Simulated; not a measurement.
WS2: Cu on a W site

Level of theory: DFT PBE+D3(BJ), scalar-relativistic, plane waves, PAW. Settings: 420 eV cutoff, 3×3×2 k-mesh, shifted by half a step, Gaussian smearing of 0.01 eV, collinear spin.

Host crystal, relaxed:

```
W S
1.0
     3.15410    0.00000    0.00000
    -1.57705    2.73153    0.00000
     0.00000    0.00000   12.14248
W S
2 4
Cartesian
  0.0000 1.8210 9.1070
  1.5770 0.9105 3.0355
  0.0000 1.8210 1.4608
  1.5770 0.9105 7.5323
  0.0000 1.8210 4.6101
  1.5770 0.9105 10.6817
```

Supercell of 24 atoms, rows in host cell vectors: -2 0 0; 0 -2 0; 0 0 1. Atoms relax at the host's cell from a start displaced at random by 0.05 Å near the defect, so other minima may exist. The cell is small, so energies carry finite-size errors of tenths of an eV. The host's Kohn–Sham gap is 0.88 eV.

Spin-orbit coupling is left out, which matters for the bands and energies of heavy elements. Starting moments were lost in some runs.

Defect: Cu on a W site at (0.333, 0.667, 0.750) of the host cell, charge 0.

(1) Give the relaxed supercell.

## Answers

(1)
```xyz
24
Lattice="-6.3082 0.0000 0.0000 3.1541 -5.4631 0.0000 0.0000 0.0000 12.1425" Properties=species:S:1:pos:R:3 pbc="T T T"
Cu   -1.5825   -1.3354    8.8650
W     0.0549   -3.6282    9.1477
W    -4.7363   -0.8687    9.1484
W    -3.2203   -3.6287    9.1481
W    -0.0050   -1.8147    3.0459
W     1.5726   -4.5467    3.0425
W    -3.1578   -1.8146    3.0459
W    -1.5815   -4.5452    3.0399
S    -1.5814   -0.9038    1.4713
S    -0.0057   -3.6315    1.4695
S    -4.7355   -0.9079    1.4644
S    -3.1575   -3.6315    1.4696
S     0.1860   -1.9488    7.4643
S     1.5718   -4.8086    7.7243
S    -3.3502   -1.9495    7.4649
S    -1.5824   -4.5217    7.5907
S    -1.5814   -0.9051    4.6229
S    -0.0037   -3.6403    4.6192
S    -4.7354   -0.8986    4.6137
S    -3.1593   -3.6401    4.6192
S    -0.0754   -1.6776   10.5874
S     1.5710   -4.2863   10.8441
S    -3.0897   -1.6778   10.5875
S    -1.5826   -4.4619   10.6995
```
Around the defect: 1 S at 2.29 Å, 2 S at 2.31 Å, 2 S at 2.34 Å, 2 W at 2.83 Å. The run ended with a moment of 0.11 μB, which may not be the ground spin state.

Cost: 4 runs of about 31 core-minutes in all, on AMD EPYC 9R45 (Zen 5) (shared hosts).